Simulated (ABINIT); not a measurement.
# ZnS (F-43m) in ABINIT: a series of runs

Aim: see how the results for ZnS move with the level of theory and the settings. Levels: PBE, LDA, LDA-VWN. Tasks: band structure, equation of state.

Everything below comes from runs of ABINIT 10.8.3 (patched build). Logs are shortened: lines on timing, memory, paths and dates and some standing lists are left out, and cuts for length are marked. The log counts tension as positive stress, the text compression.

**The experiment to reproduce.**

“Electronic, vibrational, and thermodynamic properties of ZnS (zincblende and rocksalt structure)”, 2009, arxiv:0911.5022 quotes, for a bulk crystal of ZnS at 19 K: band gap 3.85 eV (direct).

The results are compared with them further down.

**1. Starting point**

It takes space group F-43m (No. 216, cubic). Conventional cell: a = 5.404 Å, b = 5.404 Å, c = 5.404 Å, α = 90.00°, β = 90.00°, γ = 90.00°. Zn (site symmetry -43m) is surrounded by 4 S at 2.34 Å. Around S (site symmetry -43m) lie 4 Zn at 2.34 Å.

**2. Band structure, PBE**

Input file run.abi:

```
ndtset 2

pp_dirpath "./"
pseudos "Zn.GGA_PBE-JTH.xml, S.GGA_PBE-JTH.xml"

acell 3*1.0
rprim
     0.0000000000     5.1060399887     5.1060399887
     5.1060399887     0.0000000000     5.1060399887
     5.1060399887     5.1060399887     0.0000000000
ntypat 2
znucl 30 16
natom 2
typat 1 2
xred
     0.7500000000     0.7500000000     0.7500000000
     0.0000000000     0.0000000000     0.0000000000

ecut 20.0
pawecutdg 40.0

ixc 11

occopt 3
tsmear 0.05 eV

nstep 100

iomode 3
prtwf 0
prteig 0
prtebands 0
enunit 2
prtden1 1
prtvha1 1
prtvclmb1 1
prtpot1 1

kptopt1 1
ngkpt1 9 9 9
nshiftk1 1
shiftk1 0.0 0.0 0.0
nband1 13
tolvrs1 1.0e-9

iscf2 -2
getden2 1
nband2 17
nbdbuf2 2
tolwfr2 1.0e-12
kptopt2 -9
ndivsm2 5
prteig2 1
prtvol2 -3
kptbounds2
     0.0000000000     0.0000000000     0.0000000000
     0.5000000000     0.0000000000     0.5000000000
     0.5000000000     0.2500000000     0.7500000000
     0.3750000000     0.3750000000     0.7500000000
     0.0000000000     0.0000000000     0.0000000000
     0.5000000000     0.5000000000     0.5000000000
     0.6250000000     0.2500000000     0.6250000000
     0.5000000000     0.2500000000     0.7500000000
     0.5000000000     0.5000000000     0.5000000000
     0.3750000000     0.3750000000     0.7500000000
```

Potentials or basis: JTH PAW PBE v2.0.

Run with:

```console
abinit run.abi > log 2>&1
```

run.abo:

```text
.Version 10.8.3 of ABINIT
 DATASET    1 : space group F-4 3 m (#216); Bravais cF (face-center cubic)
================================================================================
 Values of the parameters that define the memory need for DATASET  1.
     intxc =       0    ionmov =       0      iscf =      17    lmnmax =      18
     lnmax =       6     mgfft =      30  mpssoang =       3    mqgrid =    3001
     natom =       2  nloc_mem =       2    nspden =       1   nspinor =       1
    nsppol =       1      nsym =      24    n1xccc =       1    ntypat =       2
    occopt =       3   xclevel =       2
       mpw =        1153          nfft =       27000          nkpt =          35
 PAW method is used; the additional fine FFT grid is defined by:
   mgfftf=        45    nfftf =     91125
================================================================================
================================================================================

 DATASET    2 : space group F-4 3 m (#216); Bravais cF (face-center cubic)
================================================================================
 Values of the parameters that define the memory need for DATASET  2.
     intxc =       0    ionmov =       0      iscf =      -2    lmnmax =      18
     lnmax =       6     mgfft =      30  mpssoang =       3    mqgrid =    3001
     natom =       2  nloc_mem =       2    nspden =       1   nspinor =       1
    nsppol =       1      nsym =      24    n1xccc =       1    ntypat =       2
    occopt =       3   xclevel =       2
       mpw =        1154          nfft =       27000          nkpt =          87
 PAW method is used; the additional fine FFT grid is defined by:
   mgfftf=        45    nfftf =     91125
================================================================================
================================================================================

--------------------------------------------------------------------------------
------------- Echo of variables that govern the present computation ------------
--------------------------------------------------------------------------------
 -outvars: echo values of preprocessed input variables --------
            acell      1.0000000000E+00  1.0000000000E+00  1.0000000000E+00 Bohr
              amu      6.53900000E+01  3.20660000E+01
             ecut      2.00000000E+01 Hartree
           enunit           2
           getden1          0
           getden2          1
             iscf1         17
             iscf2         -2
              ixc          11
           jdtset        1    2
           kptopt1          1
           kptopt2         -9
         kptrlatt        9    0    0      0    9    0      0    0    9
          kptrlen1     6.49892790E+01
          kptrlen2     3.00000000E+01
            natom           2
            nband1         13
            nband2         17
           nbdbuf1          0
           nbdbuf2          2
           ndtset           2
           ndivsm1          0
           ndivsm2          5
            ngfft          30      30      30
          ngfftdg          45      45      45
             nkpt1         35
             nkpt2         87
            nstep         100
             nsym          24
           ntypat           2
           occopt           3
        pawecutdg      4.00000000E+01 Hartree
         pawxcdev           0
        prtebands           0
           prteig1          0
           prteig2          1
           prtpot1          1
           prtpot2          0
         prtvclmb1          1
         prtvclmb2          0
           prtvha1          1
           prtvha2          0
           prtvol1          0
           prtvol2         -3
            prtwf           0
[... 888 lines left out ...]
  3.91E-13  3.03E-13  4.08E-13  9.86E-13  1.75E-13  4.08E-13  9.09E-13  8.19E-07
  8.15E-06
 -2.4415E-01 -3.4406E-02 -2.8031E-02 -2.2785E-02 -1.8402E-02 -7.1505E-03
  2.4646E-02  8.0905E-02  1.3224E-01  3.5056E-01  4.2336E-01  5.2758E-01
  5.4064E-01  5.8593E-01  6.4170E-01  7.7239E-01  8.2460E-01
 Non-SCF case, kpt   87 (  0.37500  0.37500  0.75000), residuals and eigenvalues=
  2.07E-13  7.77E-14  2.55E-13  3.47E-13  1.82E-13  8.01E-13  4.34E-13  9.91E-13
  3.61E-13  4.64E-13  9.75E-13  9.80E-13  4.87E-13  9.51E-13  6.42E-13  2.76E-07
  2.16E-04
 -2.4340E-01 -3.4814E-02 -2.7448E-02 -2.3294E-02 -1.8186E-02 -6.7094E-03
  2.5198E-02  8.0745E-02  1.2863E-01  3.4650E-01  4.1368E-01  5.3862E-01
  5.5268E-01  5.8585E-01  6.4775E-01  7.6765E-01  8.1510E-01

--- !ResultsGS
iteration_state: {dtset: 2, }
comment   : Summary of ground state results
lattice_vectors:
- [  0.0000000,   5.1060400,   5.1060400, ]
- [  5.1060400,   0.0000000,   5.1060400, ]
- [  5.1060400,   5.1060400,   0.0000000, ]
lattice_lengths: [   7.22103,    7.22103,    7.22103, ]
lattice_angles: [ 60.000,  60.000,  60.000, ] # degrees, (23, 13, 12)
lattice_volume:   2.6624572E+02
convergence: {deltae:  0.000E+00, res2:  0.000E+00, residm:  9.987E-13, diffor:  0.000E+00, }
etotal    :  -7.46949873E+01
entropy   :   0.00000000E+00
fermie    :   2.35007088E-01
cartesian_stress_tensor: null
pressure_GPa: null
xred      :
- [  7.5000E-01,   7.5000E-01,   7.5000E-01, Zn]
- [  0.0000E+00,   0.0000E+00,   0.0000E+00,  S]
cartesian_forces: null
force_length_stats: {min: null, max: null, mean: null, }
...

 Integrated electronic density in atomic spheres:
 ------------------------------------------------
 Atom  Sphere_radius  Integrated_density
    1        2.30770         10.78925793
    2        1.90380          3.60821920

================================================================================

 ----iterations are completed or convergence reached----

 Mean square residual over all n,k,spin=   52.958E-14; max=  99.867E-14
 reduced coordinates (array xred) for    2 atoms
       0.750000000000      0.750000000000      0.750000000000
       0.000000000000      0.000000000000      0.000000000000

 cartesian coordinates (angstrom) at end:
    1      4.05299999721958     4.05299999721958     4.05299999721958
    2      0.00000000000000     0.00000000000000     0.00000000000000
 length scales=  1.000000000000  1.000000000000  1.000000000000 bohr
              =  0.529177210544  0.529177210544  0.529177210544 angstroms
 Eigenvalues (hartree) for nkpt=  87  k points:
 kpt#   1, nband= 17, wtk=  1.00000, kpt=  0.0000  0.0000  0.0000 (reduced coord)
  -0.28810   -0.03783   -0.03783   -0.03783   -0.01949   -0.01949    0.19502    0.19502
   0.19502    0.27206    0.42908    0.42908    0.42908    0.62246    0.62246    0.63099
   0.72945
 kpt#   2, nband= 17, wtk=  1.00000, kpt=  0.0357  0.0000  0.0357 (reduced coord)
  -0.28762   -0.03790   -0.03771   -0.03771   -0.01954   -0.01945    0.19017    0.19365
   0.19365    0.27737    0.42647    0.43110    0.43110    0.61499    0.62304    0.63533
   0.73127
 kpt#   3, nband= 17, wtk=  1.00000, kpt=  0.0714  0.0000  0.0714 (reduced coord)
  -0.28619   -0.03810   -0.03736   -0.03736   -0.01970   -0.01935    0.17839    0.18971
   0.18971    0.29039    0.41928    0.43696    0.43696    0.59666    0.62473    0.64781
   0.73670
 kpt#   4, nband= 17, wtk=  1.00000, kpt=  0.1071  0.0000  0.1071 (reduced coord)
  -0.28386   -0.03839   -0.03678   -0.03678   -0.01995   -0.01919    0.16360    0.18365
   0.18365    0.30687    0.40900    0.44627    0.44627    0.57438    0.62760    0.66682
   0.74586
 kpt#   5, nband= 17, wtk=  1.00000, kpt=  0.1429  0.0000  0.1429 (reduced coord)
[... 316 lines left out ...]
  -0.24702   -0.03381   -0.02978   -0.02211   -0.01858   -0.00901    0.01905    0.09620
   0.14161    0.35892    0.42862    0.50868    0.50911    0.60665    0.64410    0.74922
   0.77760
 kpt#  85, nband= 17, wtk=  1.00000, kpt=  0.4028  0.4028  0.6944 (reduced coord)
  -0.24542   -0.03407   -0.02884   -0.02242   -0.01853   -0.00809    0.02266    0.08630
   0.13665    0.35513    0.42909    0.51498    0.52529    0.59447    0.64098    0.76566
   0.80247
 kpt#  86, nband= 17, wtk=  1.00000, kpt=  0.3889  0.3889  0.7222 (reduced coord)
  -0.24415   -0.03441   -0.02803   -0.02279   -0.01840   -0.00715    0.02465    0.08091
   0.13224    0.35056    0.42336    0.52758    0.54064    0.58593    0.64170    0.77239
   0.82460
 kpt#  87, nband= 17, wtk=  1.00000, kpt=  0.3750  0.3750  0.7500 (reduced coord)
  -0.24340   -0.03481   -0.02745   -0.02329   -0.01819   -0.00671    0.02520    0.08075
   0.12863    0.34650    0.41368    0.53862    0.55268    0.58585    0.64775    0.76765
   0.81510
 Eigenvalues (   eV  ) for nkpt=  87  k points:
 kpt#   1, nband= 17, wtk=  1.00000, kpt=  0.0000  0.0000  0.0000 (reduced coord)
  -7.83951   -1.02952   -1.02952   -1.02952   -0.53028   -0.53028    5.30676    5.30676
   5.30676    7.40302   11.67593   11.67593   11.67593   16.93789   16.93789   17.17002
  19.84940
 kpt#   2, nband= 17, wtk=  1.00000, kpt=  0.0357  0.0000  0.0357 (reduced coord)
  -7.82644   -1.03135   -1.02627   -1.02627   -0.53176   -0.52933    5.17468    5.26950
   5.26950    7.54750   11.60479   11.73076   11.73076   16.73484   16.95372   17.28820
  19.89893
 kpt#   3, nband= 17, wtk=  1.00000, kpt=  0.0714  0.0000  0.0714 (reduced coord)
  -7.78761   -1.03662   -1.01672   -1.01672   -0.53603   -0.52660    4.85430    5.16232
   5.16232    7.90198   11.40921   11.89039   11.89039   16.23583   16.99973   17.62775
  20.04654
 kpt#   4, nband= 17, wtk=  1.00000, kpt=  0.1071  0.0000  0.1071 (reduced coord)
  -7.72415   -1.04467   -1.00081   -1.00081   -0.54273   -0.52212    4.45174    4.99732
   4.99732    8.35048   11.12945   12.14369   12.14369   15.62976   17.07775   18.14510
  20.29588
 kpt#   5, nband= 17, wtk=  1.00000, kpt=  0.1429  0.0000  0.1429 (reduced coord)
[... 317 lines left out ...]
   3.85334    9.76681   11.66328   13.84187   13.85368   16.50789   17.52682   20.38743
  21.15968
 kpt#  85, nband= 17, wtk=  1.00000, kpt=  0.4028  0.4028  0.6944 (reduced coord)
  -6.67828   -0.92698   -0.78465   -0.61020   -0.50436   -0.22016    0.61652    2.34842
   3.71843    9.66362   11.67612   14.01342   14.29377   16.17641   17.44197   20.83466
  21.83635
 kpt#  86, nband= 17, wtk=  1.00000, kpt=  0.3889  0.3889  0.7222 (reduced coord)
  -6.64366   -0.93624   -0.76277   -0.62002   -0.50075   -0.19457    0.67065    2.20154
   3.59832    9.53912   11.52027   14.35618   14.71154   15.94405   17.46156   21.01778
  22.43852
 kpt#  87, nband= 17, wtk=  1.00000, kpt=  0.3750  0.3750  0.7500 (reduced coord)
  -6.62330   -0.94735   -0.74689   -0.63387   -0.49487   -0.18257    0.68568    2.19719
   3.50025    9.42861   11.25689   14.65672   15.03915   15.94173   17.62615   20.88882
  22.18004

== END DATASET(S) ==============================================================
================================================================================

 -outvars: echo values of variables after computation  --------
            acell      1.0000000000E+00  1.0000000000E+00  1.0000000000E+00 Bohr
           etotal1    -7.4694987287E+01
            fcart1    -3.2959069420E-30 -3.2959069420E-30  9.8877208259E-30
                       3.2959069420E-30  3.2959069420E-30 -9.8877208259E-30
            rprim      0.0000000000E+00  5.1060399887E+00  5.1060399887E+00
                       5.1060399887E+00  0.0000000000E+00  5.1060399887E+00
                       5.1060399887E+00  5.1060399887E+00  0.0000000000E+00
           strten1    -3.7067918599E-05 -3.7067918599E-05 -3.7067918599E-05
                       0.0000000000E+00  0.0000000000E+00  0.0000000000E+00
           xangst      4.0529999972E+00  4.0529999972E+00  4.0529999972E+00
                       0.0000000000E+00  0.0000000000E+00  0.0000000000E+00
             xred      7.5000000000E-01  7.5000000000E-01  7.5000000000E-01
                       0.0000000000E+00  0.0000000000E+00  0.0000000000E+00
 Calculation completed.
```

Wall time 59 s (1 thread of Intel Xeon 6975P-C (Granite Rapids), shared host); peak memory 0.11 GiB.

What came out:

```
Free energy                                           : -2032.5541 eV
Band gap on the k mesh                                : 2.10 eV, direct
Valence electrons inside the program's atomic spheres : Zn 10.79; S 3.61
```

Levels at the corners of the path, in eV from the valence-band top:
```csv
point,band 7,band 8,band 9,band 10,band 11,band 12
Γ,0.00,0.00,0.00,2.10,6.37,6.37
X,-4.56,-2.22,-2.22,3.40,4.06,10.95
W,-4.59,-2.75,-2.71,5.69,6.02,7.85
K,-4.62,-3.11,-1.81,4.12,5.95,9.35
Γ,0.00,0.00,0.00,2.10,6.37,6.37
L,-5.29,-0.87,-0.87,3.30,6.90,6.90
U,-4.62,-3.11,-1.81,4.12,5.95,9.35
W,-4.59,-2.75,-2.71,5.69,6.02,7.85
L,-5.29,-0.87,-0.87,3.30,6.90,6.90
K,-4.62,-3.11,-1.81,4.12,5.95,9.35
```

Caveat: the cutoff is too short for stress, so the log's stress isn't used.

**3. Equation of state, LDA**

Input file run.abi:

```
# Datasets: one volume each
ndtset 7
getwfk -1
scalecart1 3*0.9795861087
scalecart2 3*0.9864848297
scalecart3 3*0.9932883884
scalecart4 3*1.0000000000
scalecart5 3*1.0066227096
scalecart6 3*1.0131594038
scalecart7 3*1.0196128224

# Pseudopotentials
pp_dirpath "./"
pseudos "Zn.LDA_PW-JTH.xml, S.LDA_PW-JTH.xml"

# Structure
acell 3*1.0
rprim
     0.0000000000     5.1060399887     5.1060399887
     5.1060399887     0.0000000000     5.1060399887
     5.1060399887     5.1060399887     0.0000000000
ntypat 2
znucl 30 16
natom 2
typat 1 2
xred
     0.7500000000     0.7500000000     0.7500000000
     0.0000000000     0.0000000000     0.0000000000

# Plane-wave basis
ecut 20.0
pawecutdg 40.0

# k points
kptopt 1
ngkpt 9 9 9
nshiftk 1
shiftk 0.0 0.0 0.0

# Exchange and correlation
ixc 7

# Bands and occupations
nband 13
occopt 3
tsmear 0.05 eV

# SCF cycle
nstep 100
tolvrs 1.0e-9

# Output
iomode 3
prtwf 1
prtden 0
prteig 0
prtebands 0
enunit 1
```

Potentials or basis: JTH PAW LDA v2.0.

Run with:

```console
abinit run.abi > log 2>&1
```

run.abo:

```text
.Version 10.8.3 of ABINIT
 DATASET    1 : space group F-4 3 m (#216); Bravais cF (face-center cubic)
================================================================================
 Values of the parameters that define the memory need for DATASET  1.
     intxc =       0    ionmov =       0      iscf =      17    lmnmax =      18
     lnmax =       6     mgfft =      30  mpssoang =       3    mqgrid =    3001
     natom =       2  nloc_mem =       2    nspden =       1   nspinor =       1
    nsppol =       1      nsym =      24    n1xccc =       1    ntypat =       2
    occopt =       3   xclevel =       1
       mpw =        1083          nfft =       27000          nkpt =          35
 PAW method is used; the additional fine FFT grid is defined by:
   mgfftf=        45    nfftf =     91125
================================================================================
================================================================================
[... 71 lines left out ...]
 DATASET    7 : space group F-4 3 m (#216); Bravais cF (face-center cubic)
[... 1515 lines left out ...]
                       1.2488397397E-30 -1.9311954738E-31 -8.1110209900E-31
            fcart5     6.1391675920E-31  4.0927783947E-31 -1.0231945987E-30
                      -6.1391675920E-31 -4.0927783947E-31  1.0231945987E-30
[... 38 lines left out ...]
                       0.0000000000E+00  0.0000000000E+00  0.0000000000E+00
           xangst1     3.9702624958E+00  3.9702624958E+00  3.9702624958E+00
                       0.0000000000E+00  0.0000000000E+00  0.0000000000E+00
           xangst2     3.9982230120E+00  3.9982230120E+00  3.9982230120E+00
                       0.0000000000E+00  0.0000000000E+00  0.0000000000E+00
           xangst3     4.0257978354E+00  4.0257978354E+00  4.0257978354E+00
                       0.0000000000E+00  0.0000000000E+00  0.0000000000E+00
           xangst4     4.0529999972E+00  4.0529999972E+00  4.0529999972E+00
                       0.0000000000E+00  0.0000000000E+00  0.0000000000E+00
           xangst5     4.0798418392E+00  4.0798418392E+00  4.0798418392E+00
                       0.0000000000E+00  0.0000000000E+00  0.0000000000E+00
           xangst6     4.1063350608E+00  4.1063350608E+00  4.1063350608E+00
                       0.0000000000E+00  0.0000000000E+00  0.0000000000E+00
           xangst7     4.1324907664E+00  4.1324907664E+00  4.1324907664E+00
                       0.0000000000E+00  0.0000000000E+00  0.0000000000E+00
             xred      7.5000000000E-01  7.5000000000E-01  7.5000000000E-01
                       0.0000000000E+00  0.0000000000E+00  0.0000000000E+00
 Calculation completed.
```

Wall time 2.1 min (1 thread of Intel Xeon 6975P-C (Granite Rapids), shared host); peak memory 0.13 GiB.

Results:

```
Equilibrium volume : 18.56 Å³/atom (rough: see the caveat)
Bulk modulus       : 87 GPa (rough)
```

Energy against volume, from the lowest point:
| volume (Å³/atom) | energy (meV/atom) |
| --- | --- |
| 18.543 | 0.00 |
| 18.938 | 1.98 |
| 19.332 | 8.05 |
| 19.727 | 17.74 |
| 20.121 | 30.70 |
| 20.516 | 46.51 |
| 20.910 | 64.89 |

Caveat: the cutoff is too short for stress, so the log's stress isn't used; pressures at fixed basis lie under the slope of the energies; the minimum lies near or beyond the end of the volumes run.

[end of part 1 of 2]
